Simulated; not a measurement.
# PtSe2 (Sudovikovite) (P-3m1): notebook

Runs on PtSe2 (Sudovikovite). Level: PBE. Tasks: band structure, single point, equation of state.

All numbers are computed with an electronic-structure code; they aren't measurements. Logs are shortened: lines on timing, memory, paths and dates and some standing lists are left out, and cuts for length are marked.

## (1) Starting point

The structure is trigonal, space group P-3m1 (No. 164). Conventional cell: a = 3.724 Å, b = 3.724 Å, c = 5.062 Å, α = 90.00°, β = 90.00°, γ = 120.00°. Pt (site symmetry -3m) has 6 Se at 2.49 Å as nearest neighbours. Se (site symmetry 3m) is surrounded by 3 Pt at 2.49 Å.

## (2) Band structure, PBE

The input, input.yaml:

```yaml
crystal:
  lattice:
    - [3.724, 0.0, 0.0]
    - [-1.862, 3.2250786037, 0.0]
    - [0.0, 0.0, 5.062]
  atoms:
    - { symbol: Pt, position: [0.0, 0.0, 0.0] }
    - { symbol: Se, position: [0.6666666667, 0.3333333333, 0.75] }
    - { symbol: Se, position: [0.3333333333, 0.6666666667, 0.25] }
hamiltonian:
  xc: pbe
  pseudopotentials: { kind: paw }
kpoints:
  mp_grid: { grid: [8, 8, 5] }
  band_path:
    path:
      - [[0.0, 0.0, 0.0], [0.5, 0.0, 0.0], [0.3333333333, 0.3333333333, 0.0], [0.0, 0.0, 0.0], [0.0, 0.0, 0.5], [0.5, 0.0, 0.5], [0.3333333333, 0.3333333333, 0.5], [0.0, 0.0, 0.5]]
      - [[0.5, 0.0, 0.5], [0.5, 0.0, 0.0]]
      - [[0.3333333333, 0.3333333333, 0.0], [0.3333333333, 0.3333333333, 0.5]]
    npoints: 14
scf:
  occupations: { method: fermi_dirac, width: 0.05 }
  n_extra_bands: 7
output:
  forces: true
  stress: true
  eigenvalues: true
  fatbands: false
```

Potentials or basis: built-in PAW.

Run with:

```console
$ dft run input.yaml --threads 2 --pin off --max-ram 5632MiB --backend cpu --events-out ev --progress --plain --runs-dir out
```

The program printed:

```text
Warning: RAYON_NUM_THREADS=2 ignored (pool sized by the plan → 2); use --threads N
scf.n_extra_bands = 7 over 25 filled bands (N_el = 50.0): the run solves 32 bands
Engine: dft, x86_64-unknown-linux-gnu
Pseudopotentials: kind: paw
Pseudopotential: Pt, paw, valence charge 18, recommended cutoff 420 eV (normal), Pt.paw
Pseudopotential: Se, paw, valence charge 16, recommended cutoff 420 eV (normal), Se.paw
Functional definition: PBE
  parameter kappa = 0.804
  parameter beta = 0.06672455060314922
  exchange = pbe_x(kappa = kappa, mu = beta*pi^2/3)
  correlation = pbe_c(beta = beta)
Crystal: 3 atoms, lattice volume = 60.796 Å³
Basis set: ecut = 420 eV, 1205 PW (Γ), exchange–correlation on 50×50×72 points (8 copies of the dense FFT grid, shifted against one another)
Bands: 32, of which v1, the nominal top of the filled ones, is band 25 counted from 1 (24 counted from 0)
Symmetry: 12 space group operations
Space group: P-3m1 (ITA 164), of the structure as read, at distance tolerance 3.9e-5 Å
k-points: 40 of 320
Non-local potential: Pt, projectors of the file, l = 0: 3, l = 1: 2, l = 2: 2, l = 3: 1
Non-local potential: Se, projectors of the file, l = 0: 2, l = 1: 2, l = 2: 3, l = 3: 1
PAW form: soft (Blöchl's): semilocal exchange-correlation on the pseudo side does not see the compensation charge
PAW one-centre angular grid: Pt, 590 points (default); XC on 64 Gauss nodes
PAW one-centre angular grid: Se, 590 points (default); XC on 64 Gauss nodes
Initial density: superposition of atomic densities (neutral atoms: chi_scale 0, normalization atom), corrected by the library's trained network
Initial wavefunctions: pseudopotential atomic-orbital guess
Functional: x = pbe(κ = 0.804, μ = 0.2195149727645171), c = pbe(β = 0.06672455060314922)
SCF iter   1: F=—  HF=-23462.254656 eV  |F-HF|=—  |Δ(HF+E_count)|=         —  Δρ=3.05e-3  dr2=4.66e-3  ethr=1.77e-3  ⟨swp⟩=6.0  Hψ=5209  notcnv=0
preconditioner: auto → LDOS  [metal: Δε(μ)=0.106 eV  Ē_g=11.546 eV  σ=0.050 eV  W_gap=0.46  n_scr=22 (ndim 8)  ℏωp=22.3 eV  f_vac=0.035  D(μ)=0.58/eV (n_scr^D=2)  β→1.0]
SCF iter   2: F=—  HF=-23462.256579 eV  |F-HF|=—  |Δ(HF+E_count)|=   1.92e-3  Δρ=2.04e-3  dr2=3.76e-3  ethr=9.32e-6  ⟨swp⟩=2.0  Hψ=2366  notcnv=0  defer=55
SCF iter   3: F=—  HF=-23462.255837 eV  |F-HF|=—  |Δ(HF+E_count)|=   7.42e-4  Δρ=3.24e-4  dr2=5.54e-5  ethr=7.53e-6  ⟨swp⟩=2.0  Hψ=1547  notcnv=0  defer=55
SCF iter   4: F=—  HF=-23462.255833 eV  |F-HF|=—  |Δ(HF+E_count)|=   4.69e-6  Δρ=4.20e-5  dr2=5.11e-7  ethr=1.11e-7  ⟨swp⟩=2.0  Hψ=2148  notcnv=0  defer=55
iter 5 did not close the SCF: its close was put off for the readings that it lacked (scf_convergence_deferred on its scf_iter line)
SCF iter   5: F=-23462.255834 eV  HF=-23462.255834 eV  |F-HF|=1.16e-8  |Δ(HF+E_count)|=   1.07e-6  Δρ=6.39e-6  dr2=1.34e-8  ethr=1.02e-9  ⟨swp⟩=2.5  Hψ=2211  notcnv=0  defer=55
SCF iter   6: F=-23462.255834 eV  HF=-23462.255834 eV  |F-HF|=2.90e-9  |Δ(HF+E_count)|=   2.14e-8  Δρ=2.17e-6  dr2=1.71e-9  ethr=2.69e-11  ⟨swp⟩=5.9  Hψ=5565  notcnv=0
SCF 1 converged in 6 iterations: F = -23462.255834 eV  dr2 = 1.71e-9
NSCF: frozen V_eff on 129 k-points
SCF converged after 6 iterations
Free energy (F): -23462.255834 eV
Harris-Foulkes:  -23462.255834 eV  (|F-HF|=2.90e-9)
Internal energy: -23462.250477 eV  (E = F + TS)
E sigma→0 (E₀):  -23462.253155 eV
Entropy (-TS):   -0.005357 eV (-1.786 meV/atom)
Fermi energy:    13.365620 eV
--- Per-component energies (eV) ---
  E_band       = -958.420445
  E_kinetic    = 876.381326
  E_local      = -6791.635025  (includes V_loc(G=0)·N_el)
  E_nonlocal   = -990.524475
  E_hartree    = 3150.780046
  E_xc         = -471.393538
  E_vxc        = -500.875136  (∫ρ·V_xc dr)
  E_paw        = -13277.922462  (= ΣΔE_a)
  E_vpaw       = 146.675468  (= ΣTr[D̂ρ^β])
  E_aug_tail   = -0.000985  (compensation charges beyond the density's cutoff)
  E_ewald      = -5957.935364
  E_smearing   = -0.005357  (= −TS)
  E_closure    = -0.000000  (closes the sum)
  Σ components = -23462.255834   (vs F -23462.255834, Δ=0.00e0)
--- Forces (eV/Å), atoms counted from 1 ---
  atom   1  Pt     0.00000000    -0.00000000     0.00000000
  atom   2  Se     0.00000000    -0.00000000    -0.59187989
  atom   3  Se    -0.00000000     0.00000000     0.59187989
  max |Σ_I F_I| component: 2.31e-18 eV/Å
--- Stress (GPa, compression-positive) ---
        7.923826       0.000000      -0.000000
       -0.000000       7.923826       0.000000
       -0.000000       0.000000       6.074894
  P = ⅓ Tr σ = 7.3075 GPa (73.075 kbar)
--- Band table (eV; the first three rows and the last of 40) ---
  k-point 0: bands = ["-86.2401", "-40.4933", "-40.4933", "-40.3989", "-35.2372", "-35.2372", "-35.2348", "-35.2348", "-35.2209", "-35.2209", "-35.2160", "-35.2160", "-35.2111", "-35.2108", "-2.4045", "0.4216", "6.1082", "6.8173", "6.8173", "9.2775", "9.2775", "10.7218", "12.2408", "12.2408", "13.7179", "14.7787", "14.7787", "16.9278", "17.5302", "20.6153", "20.6153", "25.1436"]
  k-point 1: bands = ["-86.2401", "-40.4933", "-40.4933", "-40.3989", "-35.2371", "-35.2371", "-35.2349", "-35.2349", "-35.2205", "-35.2205", "-35.2163", "-35.2163", "-35.2111", "-35.2108", "-2.2584", "0.0739", "6.6270", "6.8353", "6.8353", "9.2662", "9.2662", "10.6867", "12.0750", "12.0750", "12.8737", "15.0674", "15.0674", "17.2369", "18.3677", "20.4752", "20.4752", "24.0720"]
  k-point 2: bands = ["-86.2401", "-40.4933", "-40.4933", "-40.3989", "-35.2370", "-35.2370", "-35.2349", "-35.2349", "-35.2198", "-35.2198", "-35.2171", "-35.2171", "-35.2112", "-35.2107", "-1.9172", "-0.5475", "6.8651", "6.8651", "7.6295", "9.2494", "9.2494", "10.4684", "11.7556", "11.8434", "11.8434", "15.5398", "15.5398", "17.9546", "19.4753", "20.1595", "20.1595", "22.6109"]
  k-point 39: bands = ["-86.2398", "-40.5017", "-40.4991", "-40.3982", "-35.2367", "-35.2363", "-35.2358", "-35.2350", "-35.2199", "-35.2185", "-35.2181", "-35.2177", "-35.2105", "-35.2105", "-0.4495", "-0.3172", "6.3764", "6.9050", "7.4765", "8.4652", "8.8103", "9.5217", "9.6717", "10.7435", "11.0058", "14.8016", "15.3068", "19.1681", "20.2200", "21.0520", "21.4554", "22.8538"]
```

Wall time 2.7 s (2 threads of Intel Xeon 6975P-C (Granite Rapids), shared host); peak memory 0.43 GiB.

Results:

```
Free energy            : -23462.2558 eV
Pressure               : 7.3 GPa
Largest force          : 0.592 eV/Å
Band gap on the k mesh : none (metal or under the smearing width)
```

Forces on the atoms (eV/Å):
```
Pt   0.000  0.000  0.000
Se   0.000  0.000 -0.592
Se   0.000  0.000  0.592
```

Levels at the corners of the path, in eV from the Fermi level:
| point | band 21 | band 22 | band 23 | band 24 | band 25 | band 26 | band 27 | band 28 | band 29 | band 30 |
| --- | --- | --- | --- | --- | --- | --- | --- | --- | --- | --- |
| Γ | -4.09 | -2.64 | -1.12 | -1.12 | 0.35 | 1.41 | 1.41 | 3.56 | 4.16 | 7.25 |
| M | -3.77 | -3.60 | -3.57 | -3.49 | -3.04 | 0.62 | 2.31 | 4.74 | 5.79 | 7.06 |
| K | -4.82 | -3.85 | -2.74 | -1.90 | -1.90 | -0.02 | -0.02 | 4.02 | 7.57 | 8.74 |
| Γ | -4.09 | -2.64 | -1.12 | -1.12 | 0.35 | 1.41 | 1.41 | 3.56 | 4.16 | 7.25 |
| A | -4.12 | -3.00 | -1.77 | -1.56 | -1.56 | 2.26 | 2.26 | 4.76 | 6.29 | 6.73 |
| L | -3.60 | -3.59 | -3.29 | -2.91 | -1.43 | 0.94 | 1.48 | 4.52 | 4.74 | 7.14 |
| H | -4.58 | -4.24 | -3.74 | -2.58 | -2.58 | 1.96 | 1.96 | 6.50 | 7.25 | 7.25 |
| A | -4.12 | -3.00 | -1.77 | -1.56 | -1.56 | 2.26 | 2.26 | 4.76 | 6.29 | 6.73 |
| L | -3.60 | -3.59 | -3.29 | -2.91 | -1.43 | 0.94 | 1.48 | 4.52 | 4.74 | 7.14 |
| M | -3.77 | -3.60 | -3.57 | -3.49 | -3.04 | 0.62 | 2.31 | 4.74 | 5.79 | 7.06 |
| K | -4.82 | -3.85 | -2.74 | -1.90 | -1.90 | -0.02 | -0.02 | 4.02 | 7.57 | 8.74 |
| H | -4.58 | -4.24 | -3.74 | -2.58 | -2.58 | 1.96 | 1.96 | 6.50 | 7.25 | 7.25 |

Caveat: spin-orbit coupling is left out, which moves the levels of the heavy elements.

## (3) Single point, PBE, 19.05 Å³/atom (volume scaled by 0.94)

The input, input.yaml:

```yaml
crystal:
  lattice:
    - [3.6479786689, 0.0, 0.0]
    - [-1.8239893344, 3.1592421997, 0.0]
    - [0.0, 0.0, 4.9586648823]
  atoms:
    - { symbol: Pt, position: [0.0, 0.0, 0.0] }
    - { symbol: Se, position: [0.6666666667, 0.3333333333, 0.75] }
    - { symbol: Se, position: [0.3333333333, 0.6666666667, 0.25] }
hamiltonian:
  xc: pbe
  pseudopotentials: { kind: paw }
kpoints:
  mp_grid: { grid: [8, 8, 5] }
scf:
  occupations: { method: fermi_dirac, width: 0.05 }
output:
  forces: true
  stress: true
  eigenvalues: true
```

Potentials or basis: built-in PAW.

Run with:

```console
$ dft run input.yaml --threads 2 --pin off --max-ram 5632MiB --backend cpu --events-out ev --progress --plain --runs-dir out
```

The program printed:

```text
Warning: RAYON_NUM_THREADS=2 ignored (pool sized by the plan → 2); use --threads N
[... 9 set-up lines as earlier in the session ...]
Crystal: 3 atoms, lattice volume = 57.148 Å³
Basis set: ecut = 420 eV, 1121 PW (Γ), exchange–correlation on 50×50×72 points (8 copies of the dense FFT grid, shifted against one another)
Bands: 30, of which v1, the nominal top of the filled ones, is band 25 counted from 1 (24 counted from 0)
[... 2 set-up lines as earlier in the session ...]
k-points: 40 of 320
[... 5 set-up lines as earlier in the session ...]
[... 22 lines left out ...]
  E_local      = -6598.653549  (includes V_loc(G=0)·N_el)
  E_nonlocal   = -990.798678
  E_hartree    = 3079.406309
  E_xc         = -473.502257
  E_vxc        = -503.710715  (∫ρ·V_xc dr)
  E_paw        = -13277.808700  (= ΣΔE_a)
  E_vpaw       = 147.029956  (= ΣTr[D̂ρ^β])
  E_aug_tail   = -0.000972  (compensation charges beyond the density's cutoff)
  E_ewald      = -6082.094581
  E_smearing   = -0.005446  (= −TS)
  E_closure    = -0.000000  (closes the sum)
  Σ components = -23461.977720   (vs F -23461.977720, Δ=0.00e0)
--- Forces (eV/Å), atoms counted from 1 ---
  atom   1  Pt     0.00000000     0.00000000     0.00000000
  atom   2  Se    -0.00000000     0.00000000    -1.47216140
  atom   3  Se     0.00000000    -0.00000000     1.47216140
  max |Σ_I F_I| component: 5.78e-18 eV/Å
--- Stress (GPa, compression-positive) ---
       19.556775       0.000000       0.000000
       -0.000000      19.556775       0.000000
        0.000000       0.000000      13.998461
  P = ⅓ Tr σ = 17.7040 GPa (177.040 kbar)
--- Band table (eV; the first three rows and the last of 40) ---
  k-point 0: bands = ["-85.2113", "-39.4869", "-39.4869", "-39.3899", "-34.0704", "-34.0704", "-34.0668", "-34.0668", "-34.0526", "-34.0526", "-34.0460", "-34.0460", "-34.0409", "-34.0405", "-1.6921", "1.5214", "6.8433", "7.5801", "7.5801", "10.1979", "10.1979", "11.8325", "13.4750", "13.4750", "15.0420", "16.1874", "16.1874", "18.0894", "19.3030", "21.8972"]
  k-point 1: bands = ["-85.2113", "-39.4869", "-39.4869", "-39.3899", "-34.0703", "-34.0703", "-34.0669", "-34.0669", "-34.0521", "-34.0521", "-34.0465", "-34.0465", "-34.0410", "-34.0404", "-1.5348", "1.1087", "7.4305", "7.5990", "7.5990", "10.1846", "10.1846", "11.7869", "13.2948", "13.2948", "14.2175", "16.5112", "16.5112", "18.3987", "20.1494", "21.7781"]
  k-point 2: bands = ["-85.2113", "-39.4869", "-39.4869", "-39.3899", "-34.0701", "-34.0701", "-34.0670", "-34.0670", "-34.0512", "-34.0512", "-34.0475", "-34.0475", "-34.0411", "-34.0403", "-1.1704", "0.4021", "7.6299", "7.6299", "8.5230", "10.1648", "10.1648", "11.5364", "13.0437", "13.0437", "13.1088", "17.0527", "17.0527", "19.1878", "21.2139", "21.4601"]
  k-point 39: bands = ["-85.2109", "-39.4984", "-39.4949", "-39.3889", "-34.0697", "-34.0692", "-34.0683", "-34.0671", "-34.0513", "-34.0493", "-34.0488", "-34.0483", "-34.0401", "-34.0400", "0.4972", "0.6609", "7.1340", "7.6683", "8.3220", "9.4035", "9.8114", "10.5010", "10.6406", "11.8312", "12.1236", "16.2111", "16.7893", "20.7291", "21.5893", "22.4606"]
```

Run time: 1 s. Hardware: 2 threads of Intel Xeon 6975P-C (Granite Rapids), shared host; peak memory 0.41 GiB.

What came out:

* Free energy: -23461.9777 eV
* Pressure: 17.7 GPa
* Largest force: 1.472 eV/Å
* Band gap on the k mesh: none (metal or under the smearing width)

Caveat: forces of over 1 eV/Å show positions far from the minimum, so gaps and moduli don't describe the material at rest.

## (4) Single point, PBE, 19.45 Å³/atom (volume scaled by 0.96)

input.yaml: that of step 3 with these lines changed.

```diff
@@ -2,5 +2,5 @@
   lattice:
-    - [3.6479786689, 0.0, 0.0]
-    - [-1.8239893344, 3.1592421997, 0.0]
-    - [0.0, 0.0, 4.9586648823]
+    - [3.6736695059, 0.0, 0.0]
+    - [-1.836834753, 3.1814911172, 0.0]
+    - [0.0, 0.0, 4.9935862081]
   atoms:
```

Run with:

```console
$ dft run input.yaml --threads 2 --pin off --max-ram 5632MiB --backend cpu --events-out ev --progress --plain --runs-dir out
```

It took 0.98 s on 2 threads of Intel Xeon 6975P-C (Granite Rapids), shared host; peak memory 0.41 GiB.

The run converged. Its results:

```yaml
Free_energy: -23462.0972 eV
Pressure: 13.8 GPa
Largest_force: 1.153 eV/Å
Band_gap_on_the_k_mesh: none (metal or under the smearing width)
```

Caveat: forces of over 1 eV/Å show positions far from the minimum, so gaps and moduli don't describe the material at rest.

## (5) Single point, PBE, 19.86 Å³/atom (volume scaled by 0.98)

input.yaml: that of step 4 with these lines changed.

```diff
@@ -2,5 +2,5 @@
   lattice:
-    - [3.6736695059, 0.0, 0.0]
-    - [-1.836834753, 3.1814911172, 0.0]
-    - [0.0, 0.0, 4.9935862081]
+    - [3.6990059583, 0.0, 0.0]
+    - [-1.8495029792, 3.2034331287, 0.0]
+    - [0.0, 0.0, 5.028025822]
   atoms:
```

Run with:

```console
$ dft run input.yaml --threads 2 --pin off --max-ram 5632MiB --backend cpu --events-out ev --progress --plain --runs-dir out
```

It took 1.4 s on 2 threads of Intel Xeon 6975P-C (Granite Rapids), shared host; peak memory 0.39 GiB.

Results (log left out):

```yaml
Free_energy: -23462.1889 eV
Pressure: 10.4 GPa
Largest_force: 0.860 eV/Å
Band_gap_on_the_k_mesh: none (metal or under the smearing width)
```

## (6) Single point, PBE, 20.27 Å³/atom

input.yaml: that of step 5 with these lines changed.

```diff
@@ -2,5 +2,5 @@
   lattice:
-    - [3.6990059583, 0.0, 0.0]
-    - [-1.8495029792, 3.2034331287, 0.0]
-    - [0.0, 0.0, 5.028025822]
+    - [3.724, 0.0, 0.0]
+    - [-1.862, 3.2250786037, 0.0]
+    - [0.0, 0.0, 5.062]
   atoms:
```

Potentials or basis: built-in PAW.

Run with:

```console
$ dft run input.yaml --threads 2 --pin off --max-ram 5632MiB --backend cpu --events-out ev --progress --plain --runs-dir out
```

Run time: 1.6 s. Hardware: 2 threads of Intel Xeon 6975P-C (Granite Rapids), shared host; peak memory 0.39 GiB.

Results (log left out):

```yaml
Free_energy: -23462.2558 eV
Pressure: 7.3 GPa
Largest_force: 0.592 eV/Å
Band_gap_on_the_k_mesh: none (metal or under the smearing width)
```

## (7) Single point, PBE, 20.67 Å³/atom (volume scaled by 1.02)

input.yaml: that of step 6 with these lines changed.

```diff
@@ -2,5 +2,5 @@
   lattice:
-    - [3.724, 0.0, 0.0]
-    - [-1.862, 3.2250786037, 0.0]
-    - [0.0, 0.0, 5.062]
+    - [3.7486629704, 0.0, 0.0]
+    - [-1.8743314852, 3.2464373626, 0.0]
+    - [0.0, 0.0, 5.0955241558]
   atoms:
@@ -20 +20,5 @@
   eigenvalues: true
+  write_density: true
+  write_potential: true
+  elf: true
+  volumetric_format: npy
```

Run with:

```console
$ dft run input.yaml --threads 2 --pin off --max-ram 5632MiB --backend cpu --events-out ev --progress --plain --runs-dir out
```

Wall time 1.6 s (2 threads of Intel Xeon 6975P-C (Granite Rapids), shared host); peak memory 0.42 GiB.

Results (log left out):

| Property | Result |
| --- | --- |
| Free energy | -23462.3006 eV |
| Pressure | 4.5 GPa |
| Largest force | 0.346 eV/Å |
| Band gap on the k mesh | none (metal or under the smearing width) |

## (8) Single point, PBE, 21.08 Å³/atom (volume scaled by 1.04)

input.yaml: that of step 7 with these lines changed.

```diff
@@ -2,5 +2,5 @@
   lattice:
-    - [3.7486629704, 0.0, 0.0]
-    - [-1.8743314852, 3.2464373626, 0.0]
-    - [0.0, 0.0, 5.0955241558]
+    - [3.7730056198, 0.0, 0.0]
+    - [-1.8865028099, 3.2675187154, 0.0]
+    - [0.0, 0.0, 5.1286129021]
   atoms:
```

Run with:

```console
$ dft run input.yaml --threads 2 --pin off --max-ram 5632MiB --backend cpu --events-out ev --progress --plain --runs-dir out
```

Wall time 1.5 s (2 threads of Intel Xeon 6975P-C (Granite Rapids), shared host); peak memory 0.41 GiB.

It converged, with:

```yaml
Free_energy: -23462.3256 eV
Pressure: 2.1 GPa
Largest_force: 0.120 eV/Å
Band_gap_on_the_k_mesh: none (metal or under the smearing width)
```

## (9) Single point, PBE, 21.48 Å³/atom (volume scaled by 1.06)

input.yaml: that of step 8 with these lines changed.

```diff
@@ -2,5 +2,5 @@
   lattice:
-    - [3.7730056198, 0.0, 0.0]
-    - [-1.8865028099, 3.2675187154, 0.0]
-    - [0.0, 0.0, 5.1286129021]
+    - [3.7970381507, 0.0, 0.0]
+    - [-1.8985190754, 3.2883314977, 0.0]
+    - [0.0, 0.0, 5.1612801071]
   atoms:
```

Potentials or basis: built-in PAW.

Run with:

```console
$ dft run input.yaml --threads 2 --pin off --max-ram 5632MiB --backend cpu --events-out ev --progress --plain --runs-dir out
```

Wall time 1.7 s (2 threads of Intel Xeon 6975P-C (Granite Rapids), shared host); peak memory 0.42 GiB.

The run converged. Its results:

```
Free energy            : -23462.3329 eV
Pressure               : -0.1 GPa
Largest force          : 0.088 eV/Å
Band gap on the k mesh : none (metal or under the smearing width)
```

## (10) Equation of state, PBE

Potentials or basis: built-in PAW.

This step only gathers the single runs of the series.

Results:

```
Equilibrium volume                        : 21.46 Å³/atom (rough: see the caveat)
Bulk modulus at fixed shape and positions : 111 GPa (rough)
```

Energy against volume, from the lowest point:
| volume (Å³/atom) | energy (meV/atom) |
| --- | --- |
| 19.049 | 118.39 |
| 19.455 | 78.58 |
| 19.860 | 48.00 |
| 20.265 | 25.68 |
| 20.671 | 10.75 |
| 21.076 | 2.42 |
| 21.481 | 0.00 |

Caveat: the minimum lies near or beyond the end of the volumes run; the cell was scaled at fixed shape and fractional positions, which overstates the stiffness of a crystal with free parameters, most of all of layers and chains. Spin-orbit coupling is left out, which matters for the levels of Pt.
